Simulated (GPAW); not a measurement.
# YbS (Fm-3m) in GPAW: further runs

One crystal, YbS, is run at these levels: PBE+D3(BJ), PBE; tasks: equation of state, band structure.

Everything below comes from runs of GPAW 26.7.0. Logs are shortened: lines on timing, memory, paths and dates and some standing lists are left out, and cuts for length are marked. The log counts tension as positive stress, the text compression.

## 1. Starting point

The structure is cubic, space group Fm-3m (No. 225). The conventional cell has a = 5.677 Å, b = 5.677 Å, c = 5.677 Å, α = 90.00°, β = 90.00°, γ = 90.00°. Around Yb (site symmetry m-3m) lie 6 S at 2.84 Å. S (site symmetry m-3m) is surrounded by 6 Yb at 2.84 Å.

## 2. Equation of state, PBE+D3(BJ), collinear spin, ferromagnetic start

Input file run.py:

```python
from ase.calculators.mixing import SumCalculator
from ase.eos import EquationOfState
from ase.io import Trajectory, read
from ase.units import GPa
from dftd3.ase import DFTD3
from gpaw import GPAW, PW

atoms = read('YbS.xyz')
atoms.set_initial_magnetic_moments([1.0, 0.0])

traj = Trajectory('eos.traj', 'w')
volumes, energies = [], []
for x in [0.94, 0.96, 0.98, 1.0, 1.02, 1.04, 1.06]:
    a = atoms.copy()
    a.set_cell(atoms.cell * x**(1 / 3), scale_atoms=True)
    calc = GPAW(mode=PW(800),
                xc='PBE',
                kpts={'size': (6, 6, 6), 'gamma': True},
                occupations={'name': 'fermi-dirac', 'width': 0.05},
                nbands=29,
                convergence={'density': 1e-05, 'energy': 1e-05},
                maxiter=150,
                txt=f'eos-{x:.2f}.txt')
    a.calc = SumCalculator([calc, DFTD3(method='pbe', damping='d3bj')])
    energies.append(a.get_potential_energy())
    volumes.append(a.get_volume())
    p = -a.get_stress()[:3].mean() / GPa
    calc.write(f'eos-{x:.2f}.gpw')
    traj.write(a)
    print(f'{x:.2f} {volumes[-1]:10.4f} A^3 {energies[-1]:14.6f} eV {p:9.3f} GPa', flush=True)

v0, e0, B = EquationOfState(volumes, energies, eos='birchmurnaghan').fit()
print(f'V0 = {v0:.4f} A^3, E0 = {e0:.6f} eV, B0 = {B / GPa:.2f} GPa')
```

Input file YbS.xyz:

```xyz
2
Lattice="0.0000000000 2.8385000000 2.8385000000 2.8385000000 0.0000000000 2.8385000000 2.8385000000 2.8385000000 0.0000000000" Properties=species:S:1:pos:R:3 pbc="T T T"
Yb     2.8385000000      2.8385000000      2.8385000000
S      0.0000000000      0.0000000000      0.0000000000
```

Potentials or basis: GPAW PAW data sets (gpaw-data 1.2.1), pw.

On the command line:

```sh
$ OMP_NUM_THREADS=1 python run.py
```

The program printed:

```text
__  _  _
 | _ |_)|_||  |
 |__||  | ||/\| - 26.7.0

Input parameters:
  mode=PW(ecut=800.0),
  convergence={'density': 1e-05, 'energy': 1e-05},
  kpts=MonkhorstPack(size=(6, 6, 6), gamma=True),
  maxiter=150,
  nbands=29,
  occupations=Occupations(name='fermi-dirac', width=0.05),
  xc=XC(name='PBE')

Diagonalizing LCAO Hamiltonian
Converting LCAO to pw mode

                Yb

       S

Atoms  # Å, Bohr magnetons
|   | symbol |        x |        y |        z |    initial magnetic moments |
|---|--------|----------|----------|----------|-----------------------------|
| 0 |     Yb | 2.780555 | 2.780555 | 2.780555 | ( 0.0000,  0.0000,  1.0000) |
| 1 |      S | 0.000000 | 0.000000 | 0.000000 | ( 0.0000,  0.0000,  0.0000) |

Unit cell  # Å
| periodic |        x |        y |        z |  lengths |    angles |
|----------|----------|----------|----------|----------|-----------|
|      yes | 0.000000 | 2.780555 | 2.780555 | 3.932299 | 60.000000 |
|      yes | 2.780555 | 0.000000 | 2.780555 | 3.932299 | 60.000000 |
|      yes | 2.780555 | 2.780555 | 0.000000 | 3.932299 | 60.000000 |

Number of symmetries: 48
Symmetry operations  # r_c * U_cc + t_c -> r_c
|    | kind |            matrix            |
|----|------|------------------------------|
|  0 |  σ   |  1, 0, 0,  1, 0,-1,  1,-1, 0 |
|  1 |  C2  |  1, 0, 0,  1,-1, 0,  1, 0,-1 |
|  2 |  E   |  1, 0, 0,  0, 1, 0,  0, 0, 1 |
|  3 |  σ   |  1, 0, 0,  0, 0, 1,  0, 1, 0 |
|  4 |  C4  |  1, 0,-1,  1, 0, 0,  1,-1, 0 |
|  5 |  S6  |  1, 0,-1,  1,-1, 0,  1, 0, 0 |
|  6 |  σ   |  1, 0,-1,  0, 1,-1,  0, 0,-1 |
|  7 |  C3  |  1, 0,-1,  0, 0,-1,  0, 1,-1 |
|  8 |  S6  |  1,-1, 0,  1, 0, 0,  1, 0,-1 |
|  9 |  C4  |  1,-1, 0,  1, 0,-1,  1, 0, 0 |
| 10 |  C3  |  1,-1, 0,  0,-1, 1,  0,-1, 0 |
| 11 |  σ   |  1,-1, 0,  0,-1, 0,  0,-1, 1 |
| 12 |  σ   |  0, 1, 0,  1, 0, 0,  0, 0, 1 |
| 13 |  C4  |  0, 1, 0,  0, 1,-1, -1, 1, 0 |
| 14 |  C3  |  0, 1, 0,  0, 0, 1,  1, 0, 0 |
| 15 |  S6  |  0, 1, 0, -1, 1, 0,  0, 1,-1 |
| 16 |  C2  |  0, 1,-1,  1, 0,-1,  0, 0,-1 |
| 17 |  σ   |  0, 1,-1,  0, 1, 0, -1, 1, 0 |
| 18 |  S4  |  0, 1,-1,  0, 0,-1,  1, 0,-1 |
| 19 |  C4  |  0, 1,-1, -1, 1, 0,  0, 1, 0 |
| 20 |  C3  |  0, 0, 1,  1, 0, 0,  0, 1, 0 |
| 21 |  σ   |  0, 0, 1,  0, 1, 0,  1, 0, 0 |
| 22 |  S6  |  0, 0, 1,  0,-1, 1, -1, 0, 1 |
| 23 |  C4  |  0, 0, 1, -1, 0, 1,  0,-1, 1 |
| 24 |  S4  |  0, 0,-1,  1, 0,-1,  0, 1,-1 |
| 25 |  C3  |  0, 0,-1,  0, 1,-1,  1, 0,-1 |
| 26 |  C2  |  0, 0,-1,  0,-1, 0, -1, 0, 0 |
| 27 |  S6  |  0, 0,-1, -1, 0, 0,  0,-1, 0 |
| 28 |  S4  |  0,-1, 1,  1,-1, 0,  0,-1, 0 |
| 29 |  C4  |  0,-1, 1,  0, 0, 1, -1, 0, 1 |
| 30 |  C2  |  0,-1, 1,  0,-1, 0,  1,-1, 0 |
| 31 |  σ   |  0,-1, 1, -1, 0, 1,  0, 0, 1 |
| 32 |  C3  |  0,-1, 0,  1,-1, 0,  0,-1, 1 |
| 33 |  S6  |  0,-1, 0,  0, 0,-1, -1, 0, 0 |
| 34 |  S4  |  0,-1, 0,  0,-1, 1,  1,-1, 0 |
| 35 |  C2  |  0,-1, 0, -1, 0, 0,  0, 0,-1 |
| 36 |  C2  | -1, 1, 0,  0, 1, 0,  0, 1,-1 |
| 37 |  S6  | -1, 1, 0,  0, 1,-1,  0, 1, 0 |
| 38 |  S4  | -1, 1, 0, -1, 0, 1, -1, 0, 0 |
| 39 |  C3  | -1, 1, 0, -1, 0, 0, -1, 0, 1 |
| 40 |  S6  | -1, 0, 1,  0, 0, 1,  0,-1, 1 |
| 41 |  C2  | -1, 0, 1,  0,-1, 1,  0, 0, 1 |
| 42 |  C3  | -1, 0, 1, -1, 1, 0, -1, 0, 0 |
| 43 |  S4  | -1, 0, 1, -1, 0, 0, -1, 1, 0 |
| 44 |  C2  | -1, 0, 0,  0, 0,-1,  0,-1, 0 |
| 45 |  i   | -1, 0, 0,  0,-1, 0,  0, 0,-1 |
| 46 |  σ   | -1, 0, 0, -1, 1, 0, -1, 0, 1 |
| 47 |  C2  | -1, 0, 0, -1, 0, 1, -1, 1, 0 |

BZ-sampling:
  Number of BZ points: 216
  Number of IBZ points: 16

  Monkhorst-Pack size: [6, 6, 6]
  Monkhorst-Pack shift: [0.08333333333333333, 0.08333333333333333, 0.08333333333333333]

K-points  # in reciprocal-cell coordinates
|     |                                coordinates |     weight |
|-----|--------------------------------------------|------------|
|   0 | (  0.00000000,   0.00000000,   0.00000000) | 0.00462963 |
|   1 | (  0.16666667,   0.16666667,   0.00000000) | 0.02777778 |
|   2 | (  0.16666667,   0.16666667,   0.16666667) | 0.03703704 |
|   3 | (  0.33333333,   0.16666667,   0.16666667) | 0.05555556 |
|   4 | (  0.33333333,   0.33333333,  -0.33333333) | 0.05555556 |
|   5 | (  0.33333333,   0.33333333,   0.00000000) | 0.02777778 |
|   6 | (  0.33333333,   0.33333333,   0.16666667) | 0.11111111 |
|   7 | (  0.33333333,   0.33333333,   0.33333333) | 0.03703704 |
|   8 | (  0.50000000,   0.33333333,  -0.33333333) | 0.11111111 |
|   9 | (  0.50000000,   0.33333333,  -0.16666667) | 0.05555556 |
| ... |                                            |            |
|  15 | (  0.50000000,   0.50000000,   0.50000000) | 0.01851852 |

Plane wave coefficients: 2229
Cutoff: 800.0 eV

Spin-components: 2 (collinear spins)
Bands:           29
Projectors:      13
Spin-degeneracy: 1
Datatype:        complex128

Parallelization:
  kpt:    1
  domain: 1
  band:   1

Density:
  Valence electrons: 30.0
  Components: 2
  Grid points: [27 27 27]
  Charge: 0.0  # |e|

Potential:
  Grid points: [27 27 27]

species:
  Yb:
    name:    Ytterbium
    Z:       70.0
    valence: 24
    core:    46
    charge:  0.0  # [|e|]
    compensation charges:
      type: gauss
      rc: 0.35  # [Å]
      lmax: 2
    cutoffs:
      filter: 1.17  # [Å]
      core: 1.64  # [Å]
    projectors
    | kind |    occ | energy [eV] | rcut [Å] |
    |------|--------|-------------|----------|
    |   5s |  2.000 |     -54.928 |    1.164 |
    |   6s |  2.000 |      -3.920 |    1.164 |
    |   5p |  6.000 |     -27.426 |    1.164 |
    |   6p |  0.000 |      -1.107 |    1.164 |
    |   5d |  0.000 |      -0.667 |    1.164 |
    |   4f | 14.000 |      -3.009 |    1.164 |
    |    d |        |      26.544 |    1.164 |
    |    f |        |      24.202 |    1.164 |

    Using partial waves for Yb as LCAO basis

  S:
    name:    Sulfur
    Z:       16.0
    valence: 6
    core:    10
    charge:  0.0  # [|e|]
    compensation charges:
      type: gauss
      rc: 0.24  # [Å]
      lmax: 2
    cutoffs:
      filter: 1.77  # [Å]
      core: 1.66  # [Å]
    projectors
    | kind |    occ | energy [eV] | rcut [Å] |
    |------|--------|-------------|----------|
    |   3s |  2.000 |     -17.254 |    0.974 |
    |   3p |  4.000 |      -7.008 |    0.979 |
    |    s |        |       9.957 |    0.974 |
    |    p |        |      20.203 |    0.979 |
    |    d |        |       0.000 |    0.900 |

    Using partial waves for S as LCAO basis

Reference energy: -393442.892539  # eV

eigensolver:
  PPCG
  Converge bands: occupied
  niter=2

density mixing:
  MSR1-Mixer
  Pratt-step length: 0.05
  Maximum mixing coefficient: 0.75
  Old densities: 10
  SVD Regularization: 0.005
  Good broyden scale: 1.0
  Trust region scale: 1.0
  Backstep threshold: 4.0
  History deletion threshold: 6.0
  Fourier metric: weight=20.0, sigma=0.015

occupation numbers:
  Fermi-Dirac:
    width: 0.0500  # eV

poisson solver:
  ecut: 6400.0  # eV

xc functional:
  name: PBE with 2 nearest neighbor stencil

convergence criteria:
- Maximum integral of absolute [dens]ity change: 1e-05 electrons / valence electron
- Maximum [total energy] change in last 3 cyles: 1e-05 eV / valence electron
- Maximum integral of absolute [eigenst]ate change: 4e-08 eV^2 / valence electron
maximum number of iterations: 150

SCF iterations
|iter     | |      energy | eigst |  dens |  magmom |
|---------|-|-------------|-------|-------|---------|
|iter:   1| |  -15.211549 | -0.12 |       |  +0.8292|
|iter:   2| |  -13.533210 | -2.02 | -0.96 |  +0.7877|
|iter:   3| |  -13.320002 | -0.22 | -1.00 |  +0.3295|
|iter:   4| |  -10.148112 | -0.63 | -0.71 |  +0.3963|
|iter:   5| |   -9.705863 | -2.17 | -1.33 |  +0.2734|
|iter:   6| |   -9.624326 | -1.62 | -1.52 |  +0.0414|
|iter:   7| |   -9.578301 | -3.34 | -1.71 |  -0.0815|
|iter:   8| |   -9.540460 | -3.26 | -1.83 |  -0.1065|
|iter:   9| |   -9.531159 | -3.17 | -2.11 |  -0.0637|
|iter:  10| |   -9.531160 | -5.04 | -2.75 |  -0.0347|
|iter:  11| |   -9.531231c| -5.92 | -3.15 |  -0.0100|
|iter:  12| |   -9.531219c| -6.63 | -3.50 |  -0.0019|
|iter:  13| |   -9.531216c| -7.54c| -3.96 |  +0.0001|
|iter:  14| |   -9.531212c| -8.05c| -4.34 |  -0.0000|
|iter:  15| |   -9.531211c| -7.69c| -4.87 |  -0.0000|
|iter:  16| |   -9.531211c| -8.51c| -5.32c|  +0.0000|

Converged in 16 steps
Energy contributions relative to reference atoms: (reference = -393442.892539)

Energy contributions:
  Kinetic:         -26.731511
  Coulomb:          24.866906
  Zero:              0.421048
  External:          0.000000
  Xc:               -8.078539
  Entropy:          -0.018230
  Spinorbit:         0.000000
  ----------------------------
  Free energy:      -9.540326
  Extrapolated:     -9.531211

dipole moment: (-17.799487, -17.799487, -17.799487)  # |e|*Ang

Total magnetic moment: (0.000000, 0.000000, 0.000001)

Local magnetic moments
|        x |        y |         z |
|----------|----------|-----------|
| 0.000000 | 0.000000 | -0.000008 |  # Yb   0
| 0.000000 | 0.000000 | -0.000007 |  # S    1

Fermi level: 9.016
Eigenvalues  # (at kpt = [0.000, 0.000, 0.000])
| band index |      eig [eV] | occ [0-1] |      eig [eV] | occ [0-1] |
|------------|---------------|-----------|---------------|-----------|
|          0 |       -42.408 |     1.000 |       -42.408 |     1.000 |
|        ... |               |           |               |           |
|          4 |        -5.306 |     1.000 |        -5.306 |     1.000 |
|          5 |         6.201 |     1.000 |         6.201 |     1.000 |
|          6 |         6.201 |     1.000 |         6.201 |     1.000 |
|          7 |         6.201 |     1.000 |         6.201 |     1.000 |
|          8 |         8.619 |     1.000 |         8.619 |     1.000 |
|          9 |         8.747 |     0.995 |         8.747 |     0.995 |
[... 8 lines left out ...]
|         18 |        10.663 |     0.000 |        10.663 |     0.000 |
|         19 |        11.670 |     0.000 |        11.670 |     0.000 |
|        ... |               |           |               |           |
|         28 |        27.466 |     0.000 |        27.466 |     0.000 |

No gap
No difference between direct/indirect transitions

Stress tensor  # eV/Ang^3
|         x |         y |         z |
|-----------|-----------|-----------|
| -0.007486 |  0.000000 | -0.000000 |
|  0.000000 | -0.007486 |  0.000000 |
| -0.000000 |  0.000000 | -0.007486 |

# Writing to eos-0.94.gpw (mode='')
```

It took 5.9 min on 1 thread of AMD EPYC 9B14 (Zen 4), shared host; peak memory 0.43 GiB.

What came out:

* Equilibrium volume: 20.91 Å³/atom (rough: see the caveat)
* Bulk modulus: 69 GPa (rough)

Energy against volume, from the lowest point:
| volume (Å³/atom) | energy (meV/atom) |
| --- | --- |
| 21.498 | 0.00 |
| 21.955 | 6.92 |
| 22.413 | 17.12 |
| 22.870 | 30.25 |
| 23.327 | 45.94 |
| 23.785 | 63.94 |
| 24.242 | 83.96 |

Caveat: one-centre terms of the f shell are cut off; the minimum lies near or beyond the end of the volumes run; spin-orbit coupling is left out, which moves the levels of the heavy elements; without U or exact exchange the f levels are misplaced, which can shift volumes. The state reached can hang on the start; a lower one may exist.

(Continued in part 2 of 2.)
